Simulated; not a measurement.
The cell comes from COD entry 1537926, which wasn't checked; take it as a given geometry.

LaHg: DFT, r2SCAN, PAW with the program's default frozen-core files, scalar-relativistic.

The relaxation starts from this cell:

```xyz
2
Lattice="3.8640 0.0000 0.0000 0.0000 3.8640 0.0000 0.0000 0.0000 3.8640" Properties=species:S:1:pos:R:3 pbc="T T T"
La    1.9320    1.9320    1.9320
Hg    0.0000    0.0000    0.0000
```

Output:

```
La, Hg: output.efg is read without spin–orbit coupling, which moves field gradients at and beside such atoms by some per cent and up to a factor of two; PAW files take it under magnetization.noncollinear and magnetization.spin_orbit
Engine: dft
Pseudopotentials: kind: paw
Pseudopotential: La, paw, valence charge 11, recommended cutoff 500 eV (meta_gga)
Pseudopotential: Hg, paw, valence charge 20, recommended cutoff 500 eV (meta_gga)
Functional definition: r2SCAN
  parameter k0 = 0.174
  parameter k1 = 0.065
  parameter a1 = 4.9479
  exchange = r2scan_x(k0 = k0, k1 = k1, a1 = a1)
  correlation = r2scan_c
Crystal: 2 atoms, lattice volume = 57.691 Å³
Basis set: ecut = 500 eV, 1419 PW (Γ), exchange–correlation on 120×120×120 points (64 copies of the dense FFT grid, shifted against one another)
Bands: 20, of which v1, the nominal top of the filled ones, is band 16 counted from 1 (15 counted from 0)
Symmetry: 48 space group operations
Space group: Pm-3m (ITA 221), of the structure as read, at distance tolerance 3.9e-5 Å
k-points: 35 of 729
Non-local potential: La, projectors of the file, l = 0: 3, l = 1: 2, l = 2: 2, l = 3: 3
Non-local potential: Hg, projectors of the file, l = 0: 3, l = 1: 2, l = 2: 2, l = 3: 1
PAW form: soft (Blöchl's): semilocal exchange-correlation on the pseudo side does not see the compensation charge
PAW frozen core: La, regenerated for the run's functional (the file was generated under x = pbe(κ = 0.804, μ = 0.2195149727645171), c = pbe(β = 0.06672455060314922))
PAW frozen core: Hg, regenerated for the run's functional (the file was generated under x = pbe(κ = 0.804, μ = 0.2195149727645171), c = pbe(β = 0.06672455060314922))
PAW one-centre angular grid: La, 974 points (default); XC on 160 Gauss nodes
PAW one-centre angular grid: Hg, 590 points (default); XC on 160 Gauss nodes
Initial density: superposition of atomic densities (neutral atoms: chi_scale 0, normalization atom), corrected by the library's trained network
Initial wavefunctions: pseudopotential atomic-orbital guess
Functional: x = r2scan, c = r2scan; τ floored in thin density (d = 2e-4 eV/Å³)
SCF iter   1: F=—  HF=-20093.602934 eV  |F-HF|=—  |Δ(HF+E_count)|=         —  Δρ=9.33e-3  dr2=1.21e-1  dr2_τ=6.01e-3  ethr=1.77e-3  ⟨swp⟩=4.9  Hψ=2737  notcnv=0
preconditioner: auto → Kerker (q_TF=auto, 2.460 Å⁻¹)  [metal: Δε(μ)=0.027 eV  Ē_g=11.025 eV  σ=0.050 eV  W_gap=0.14  n_scr=18 (ndim 8)  ℏωp=22.4 eV  f_vac=0.000  D(μ)=2.83/eV (n_scr^D=26)]
SCF iter   2: F=—  HF=-20093.651832 eV  |F-HF|=—  |Δ(HF+E_count)|=   4.89e-2  Δρ=5.57e-3  dr2=5.02e-2  dr2_τ=7.35e-4  ethr=3.90e-4  ⟨swp⟩=3.9  Hψ=1617  notcnv=0
SCF iter   3: F=—  HF=-20093.642975 eV  |F-HF|=—  |Δ(HF+E_count)|=   8.86e-3  Δρ=1.48e-3  dr2=2.16e-3  dr2_τ=1.77e-4  ethr=1.62e-4  ⟨swp⟩=3.1  Hψ=1243  notcnv=0
SCF iter   4: F=—  HF=-20093.643328 eV  |F-HF|=—  |Δ(HF+E_count)|=   3.53e-4  Δρ=5.37e-4  dr2=3.15e-4  dr2_τ=3.32e-6  ethr=6.96e-6  ⟨swp⟩=2.8  Hψ=1470  notcnv=0
SCF iter   5: F=—  HF=-20093.643376 eV  |F-HF|=—  |Δ(HF+E_count)|=   4.83e-5  Δρ=1.62e-4  dr2=1.79e-5  dr2_τ=1.31e-6  ethr=1.02e-6  ⟨swp⟩=2.5  Hψ=1107  notcnv=0
SCF iter   6: F=—  HF=-20093.643400 eV  |F-HF|=—  |Δ(HF+E_count)|=   2.34e-5  Δρ=3.37e-5  dr2=1.32e-6  dr2_τ=1.93e-7  ethr=5.76e-8  ⟨swp⟩=2.1  Hψ=1098  notcnv=0
SCF iter   7: F=—  HF=-20093.643400 eV  |F-HF|=—  |Δ(HF+E_count)|=   8.57e-8  Δρ=1.51e-5  dr2=1.19e-7  dr2_τ=3.03e-9  ethr=4.26e-9  ⟨swp⟩=2.2  Hψ=1089  notcnv=0
SCF iter   8: F=-20093.643400 eV  HF=-20093.643400 eV  |F-HF|=7.97e-9  |Δ(HF+E_count)|=   1.98e-7  Δρ=4.24e-6  dr2=9.74e-9  dr2_τ=5.04e-10  ethr=3.23e-10  ⟨swp⟩=4.5  Hψ=2520  notcnv=0
SCF 1 converged in 8 iterations: F = -20093.643400 eV  dr2 = 9.74e-9
  greatest PAW one-centre occupation: 1.001 electrons in one spin orbital (limit 2), on the Hg atom at site 1 (counted from 0), in its partial waves of l = 0
relax step   1: F+E_penalty+E_count = -20093.64339992 eV  Δ(F+E_penalty+E_count) = +0.000e0 eV  max|allowed force component| = 6.672e-30 eV/Å  Δτ_max = 0.0000 Å  P = +1.701 GPa  Ω = 57.691 Å³  (8 SCF iters, dr2 threshold 1.00e-7 eV, accepted)
Crystal: 2 atoms, lattice volume = 60.072 Å³
Basis set: ecut = 500 eV, 1503 PW (Γ), exchange–correlation on 120×120×120 points (64 copies of the dense FFT grid, shifted against one another)
Initial density: handed on by an earlier stage of this run
Initial wavefunctions: those handed on with the density
iter 1 solved again at ethr=5.21e-5 eV; its pass at ethr=3.10e-3 eV (dr2=1.61e-2 eV) is discarded
SCF iter   1: F=—  HF=-20093.569641 eV  |F-HF|=—  |Δ(HF+E_count)|=         —  Δρ=3.96e-3  dr2=1.71e-2  dr2_τ=5.03e-2  ethr=5.21e-5  ⟨swp⟩=1.0  Hψ=4893  notcnv=0
preconditioner: auto → Kerker (q_TF=auto, 2.443 Å⁻¹)  [metal: Δε(μ)=0.022 eV  Ē_g=10.631 eV  σ=0.050 eV  W_gap=0.11  n_scr=18 (ndim 8)  ℏωp=22.0 eV  f_vac=0.000  D(μ)=2.90/eV (n_scr^D=26)]
SCF iter   2: F=—  HF=-20093.651305 eV  |F-HF|=—  |Δ(HF+E_count)|=   8.17e-2  Δρ=1.75e-3  dr2=4.81e-3  dr2_τ=2.02e-4  ethr=5.21e-5  ⟨swp⟩=2.1  Hψ=1338  notcnv=0
SCF iter   3: F=—  HF=-20093.650213 eV  |F-HF|=—  |Δ(HF+E_count)|=   1.09e-3  Δρ=8.56e-4  dr2=9.78e-4  dr2_τ=3.98e-5  ethr=1.55e-5  ⟨swp⟩=1.9  Hψ=939  notcnv=0
SCF iter   4: F=—  HF=-20093.650075 eV  |F-HF|=—  |Δ(HF+E_count)|=   1.38e-4  Δρ=2.13e-4  dr2=2.34e-5  dr2_τ=1.71e-6  ethr=3.16e-6  ⟨swp⟩=2.1  Hψ=1115  notcnv=0
SCF iter   5: F=—  HF=-20093.650087 eV  |F-HF|=—  |Δ(HF+E_count)|=   1.20e-5  Δρ=6.23e-5  dr2=2.69e-6  dr2_τ=5.67e-8  ethr=7.56e-8  ⟨swp⟩=2.9  Hψ=1337  notcnv=0
SCF iter   6: F=-20093.650088 eV  HF=-20093.650088 eV  |F-HF|=3.53e-8  |Δ(HF+E_count)|=   1.07e-6  Δρ=1.01e-5  dr2=2.88e-8  dr2_τ=2.37e-9  ethr=6.45e-10  ⟨swp⟩=3.9  Hψ=3188  notcnv=0
SCF 2 converged in 6 iterations: F = -20093.650088 eV  dr2 = 2.88e-8
relax step   2: F+E_penalty+E_count = -20093.65008764 eV  Δ(F+E_penalty+E_count) = -6.688e-3 eV  max|allowed force component| = 4.684e-30 eV/Å  Δτ_max = 0.0000 Å  P = -0.625 GPa  Ω = 60.072 Å³  energy of the carried Pulay correction = -6.875e-4 eV  (6 SCF iters, dr2 threshold 2.00e-7 eV, accepted)
Crystal: 2 atoms, lattice volume = 59.413 Å³
iter 1 solved again at ethr=2.88e-6 eV; its pass at ethr=3.10e-3 eV (dr2=8.92e-4 eV) is discarded
SCF iter   1: F=—  HF=-20093.645971 eV  |F-HF|=—  |Δ(HF+E_count)|=         —  Δρ=1.03e-3  dr2=1.25e-3  dr2_τ=3.66e-3  ethr=2.88e-6  ⟨swp⟩=2.0  Hψ=4810  notcnv=0
preconditioner: auto → Kerker (q_TF=auto, 2.448 Å⁻¹)  [metal: Δε(μ)=0.005 eV  Ē_g=10.586 eV  σ=0.050 eV  W_gap=0.02  n_scr=18 (ndim 8)  ℏωp=22.1 eV  f_vac=0.000  D(μ)=2.92/eV (n_scr^D=26)]
SCF iter   2: F=—  HF=-20093.651716 eV  |F-HF|=—  |Δ(HF+E_count)|=   5.74e-3  Δρ=4.54e-4  dr2=3.21e-4  dr2_τ=1.21e-5  ethr=2.88e-6  ⟨swp⟩=2.0  Hψ=1207  notcnv=0
SCF iter   3: F=—  HF=-20093.651636 eV  |F-HF|=—  |Δ(HF+E_count)|=   7.92e-5  Δρ=1.91e-4  dr2=4.51e-5  dr2_τ=2.15e-6  ethr=1.04e-6  ⟨swp⟩=2.0  Hψ=809  notcnv=0
SCF iter   4: F=—  HF=-20093.651635 eV  |F-HF|=—  |Δ(HF+E_count)|=   1.41e-6  Δρ=5.37e-5  dr2=1.28e-6  dr2_τ=9.79e-8  ethr=1.46e-7  ⟨swp⟩=2.0  Hψ=969  notcnv=0
SCF iter   5: F=-20093.651635 eV  HF=-20093.651635 eV  |F-HF|=6.10e-8  |Δ(HF+E_count)|=   5.06e-7  Δρ=1.40e-5  dr2=1.01e-7  dr2_τ=5.93e-9  ethr=6.45e-10  ⟨swp⟩=5.0  Hψ=2871  notcnv=0
SCF 3 converged in 5 iterations: F = -20093.651635 eV  dr2 = 1.01e-7
relax step   3: F+E_penalty+E_count = -20093.65163546 eV  Δ(F+E_penalty+E_count) = -1.548e-3 eV  max|allowed force component| = 1.643e-30 eV/Å  Δτ_max = 0.0000 Å  P = -0.030 GPa  Ω = 59.413 Å³  energy of the carried Pulay correction = -4.999e-4 eV  (5 SCF iters, dr2 threshold 2.00e-7 eV, accepted)
Initial wavefunctions: pseudopotential atomic-orbital guess (no wavefunctions were taken with the density)
iter 1 solved again at ethr=2.39e-8 eV; its pass at ethr=3.10e-3 eV (dr2=7.42e-6 eV) is discarded
SCF iter   1: F=—  HF=-20093.651709 eV  |F-HF|=—  |Δ(HF+E_count)|=         —  Δρ=2.50e-4  dr2=1.05e-6  dr2_τ=2.45e-6  ethr=2.39e-8  ⟨swp⟩=3.1  Hψ=5054  notcnv=0
preconditioner: auto → Kerker (q_TF=auto, 2.448 Å⁻¹)  [metal: Δε(μ)=0.005 eV  Ē_g=10.605 eV  σ=0.050 eV  W_gap=0.02  n_scr=18 (ndim 8)  ℏωp=22.1 eV  f_vac=0.000  D(μ)=2.90/eV (n_scr^D=26)]
SCF iter   2: F=—  HF=-20093.652019 eV  |F-HF|=—  |Δ(HF+E_count)|=   3.10e-4  Δρ=1.27e-4  dr2=2.84e-7  dr2_τ=3.49e-6  ethr=3.38e-9  ⟨swp⟩=2.0  Hψ=1088  notcnv=0
SCF iter   3: F=—  HF=-20093.652145 eV  |F-HF|=—  |Δ(HF+E_count)|=   1.26e-4  Δρ=6.19e-6  dr2=1.12e-8  dr2_τ=3.17e-9  ethr=9.16e-10  ⟨swp⟩=2.0  Hψ=1123  notcnv=0
SCF iter   4: F=—  HF=-20093.652146 eV  |F-HF|=—  |Δ(HF+E_count)|=   1.13e-7  Δρ=1.91e-6  dr2=1.85e-9  dr2_τ=5.38e-11  ethr=3.61e-11  ⟨swp⟩=2.0  Hψ=1088  notcnv=0
SCF iter   5: F=—  HF=-20093.652146 eV  |F-HF|=—  |Δ(HF+E_count)|=   4.66e-9  Δρ=4.31e-7  dr2=1.15e-10  dr2_τ=1.09e-11  ethr=5.98e-12  ⟨swp⟩=2.0  Hψ=1088  notcnv=0
SCF iter   6: F=—  HF=-20093.652146 eV  |F-HF|=—  |Δ(HF+E_count)|=  1.42e-10  Δρ=2.02e-7  dr2=3.30e-11  dr2_τ=1.47e-12  ethr=1.00e-12  ⟨swp⟩=6.0  Hψ=3289  notcnv=0
SCF iter   7: F=-20093.652146 eV  HF=-20093.652146 eV  |F-HF|=3.64e-12  |Δ(HF+E_count)|=  1.82e-11  Δρ=1.14e-7  dr2=1.26e-11  dr2_τ=1.85e-13  ethr=1.00e-12  ⟨swp⟩=5.0  Hψ=2724  notcnv=0
SCF 4 converged in 7 iterations: F = -20093.652146 eV  dr2 = 1.26e-11
relax step   4: F+E_penalty+E_count = -20093.65214559 eV  Δ(F+E_penalty+E_count) = -5.101e-4 eV  max|allowed force component| = 1.315e-30 eV/Å  Δτ_max = 0.0000 Å  P = -0.027 GPa  Ω = 59.413 Å³  stress off target by 2.71e-2 GPa  SCF on the basis re-selected at this cell (its energy is not comparable with the rows above)  (7 SCF iters)
basis re-selected at this cell: Δ(F+E_penalty+E_count) = -5.101e-4 eV, ΔP = +0.003 GPa vs the last step (what re-selecting the basis moved, of the pressure what is left beyond the Pulay correction that the steps carried, after the strain that the cell walked since its last selection, with what the two solves' SCF thresholds leave and, on support functions, any second-order correction that the steps lacked; it is no measure of the basis error at this ecutwfc). This SCF's stress stands 2.71e-2 GPa from its target on what of the cell is left free (relax.cell.stress_tol is 5.00e-2 GPa) and its largest allowed force component is 1.31e-30 eV/Å (relax.f_tol is 5.00e-3 eV/Å): within both
SCF converged after 7 iterations
Free energy (F): -20093.652146 eV
Harris-Foulkes:  -20093.652146 eV  (|F-HF|=3.64e-12)
Internal energy: -20093.628704 eV  (E = F + TS)
E sigma→0 (E₀):  -20093.640425 eV
Entropy (-TS):   -0.023441 eV (-11.721 meV/atom)
Fermi energy:    13.257511 eV
--- Per-component energies (eV) ---
  E_band       = -483.191810
  E_kinetic    = 795.229152
  E_local      = -3354.404001  (includes V_loc(G=0)·N_el)
  E_nonlocal   = 165.224975
  E_hartree    = 1427.680898
  E_xc         = -340.989141
  E_vxc        = -451.667222  (∫ρ·V_xc dr)
  E_paw        = -15407.685885  (= ΣΔE_a)
  E_vpaw       = -521.656353  (= ΣTr[D̂ρ^β])
  E_aug_tail   = 0.000378  (compensation charges beyond the density's cutoff)
  E_vtau       = 28.719548  (kinetic-family band-sum trace: ∫τ·v_τ [+ j·A + Jᵃ·Aᵃ] dr)
  E_ewald      = -3378.604664
  E_core_change = -0.080415  (= ΣΔE_core)
  E_smearing   = -0.023441  (= −TS)
  E_closure    = 0.000000  (closes the sum)
  Σ components = -20093.652146   (vs F -20093.652146, Δ=0.00e0)
--- Forces (eV/Å), atoms counted from 1 ---
  atom   1  La     0.00000000     0.00000000     0.00000000
  atom   2  Hg     0.00000000     0.00000000     0.00000000
  max |Σ_I F_I| component: 2.63e-30 eV/Å
--- Stress (GPa, compression-positive) ---
       -0.027142      -0.000000       0.000000
       -0.000000      -0.027142      -0.000000
        0.000000      -0.000000      -0.027142
  P = ⅓ Tr σ = -0.0271 GPa (-0.271 kbar)
--- PAW observables at the nuclei: V_zz in 10²¹ V/m², potentials from the cell's mean, atoms counted from 1 ---
  atom   1  La V_zz =    +0.000000   η = 0.0000   by run symmetry: forbidden
            electrostatic potential = -9876.930501 V   contact ρ = 2245816.262932 e/Å³
  atom   2  Hg V_zz =    +0.000000   η = 0.0000   by run symmetry: forbidden
            electrostatic potential = -16793.796469 V   contact ρ = 14123495.226396 e/Å³
--- Relaxed structure (3 steps of the walk, 3 accepted, 1 SCFs on fresh bases) ---
  F+E_penalty+E_count = -20093.65214559 eV   max|allowed force component| = 1.315e-30 eV/Å   (the final SCF, on the basis selected at the relaxed cell)
  cell:  # Å, volume = 59.4125 Å³
    - [3.9020483868343008, 5.135813185032629e-34, 2.5679065925163143e-34]
    - [7.703719777548943e-34, 3.9020483868343008, 0.0]
    - [2.5679065925163143e-34, 0.0, 3.9020483868343008]
  atoms:
    - { symbol: La, position: [0.5, 0.5, 0.5] }
    - { symbol: Hg, position: [-6.645720995130893e-35, -1.4277916200596166e-36, 6.230363432928779e-36] }
```

Time and hardware: the run behind this (2 atoms in its input) needed 26 s (wall time) on one thread (processor not recorded). Launch command: `dft run input.yaml --threads 1 --pin off --max-ram 2048MiB --backend cpu --events-out ev --progress --plain --runs-dir out`. The program was a development build.
